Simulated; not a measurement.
Runs of the program on TiPt. The structure is cubic, space group Pm-3m (No. 221). The conventional cell has a = 3.192 Å, b = 3.192 Å, c = 3.192 Å, α = 90.00°, β = 90.00°, γ = 90.00°. Around Pt (site symmetry m-3m) lie 8 Ti at 2.76 Å. Ti (site symmetry m-3m) is surrounded by 8 Pt at 2.76 Å.

```tsv
task	level	spin	U	k mesh	cutoff (eV)	hubbard projectors	double counting	points for each segment of the path	gap on the mesh (eV)	pressure (GPa)
density of states	PBE+U	off	Pt d U = 2 eV, Ti d U = 2 eV	8 × 8 × 8	420	ortho-atomic (the default)	fll (the default)	-	none	(b)
density of states	PBE	off	-	8 × 8 × 8	420	-	-	-	none	-1.9
band structure	r2SCAN	SOC, no magnetisation	-	6 × 6 × 6	500	-	-	14	none	-6.3
density of states	PBE+U	off	Pt d U = 3 eV, Ti d U = 3 eV	8 × 8 × 8	420	ortho-atomic (the default)	fll (the default)	-	none	(a)
density of states	PBE+U	off	Pt d U = 4 eV, Ti d U = 4 eV	8 × 8 × 8	420	ortho-atomic (the default)	fll (the default)	-	none	7.5
density of states	PBE+U	off	Pt d U = 5 eV, Ti d U = 5 eV	8 × 8 × 8	420	ortho-atomic (the default)	fll (the default)	-	none	9.6
```

Alike in all rows: potentials or basis built-in PAW; cell as given; smearing fermi-dirac 0.05 eV.

Estimate the missing entries.

(a) 4.5; (b) 1.7.

Caveats: U without spin polarisation on a metal has little footing (some runs); the U is typed as a test and isn't derived for this compound (some runs); the PAW data sets come from PBE, with cores solved anew for the run's functional, which leaves a small shift of forces and pressure (some runs).

A k mesh can miss the band edges, and rows without SOC leave out spin-orbit coupling on Pt.

A gap of «none» marks a metal or a gap under the smearing width.

Cost: 6 timed runs behind this (inputs of 2 atoms) took 1.6 to 21 s of wall time each (median 2.9 s), on 2 threads of Arm Neoverse V1. Of these: r2SCAN band structure with spin-orbit coupling, 21 s. Launch command: `dft run input.yaml --threads 2 --pin off --max-ram 5632MiB --backend cpu --events-out ev --progress --plain --runs-dir out`. The hosts were shared, so the times are rough. The program was a development build.
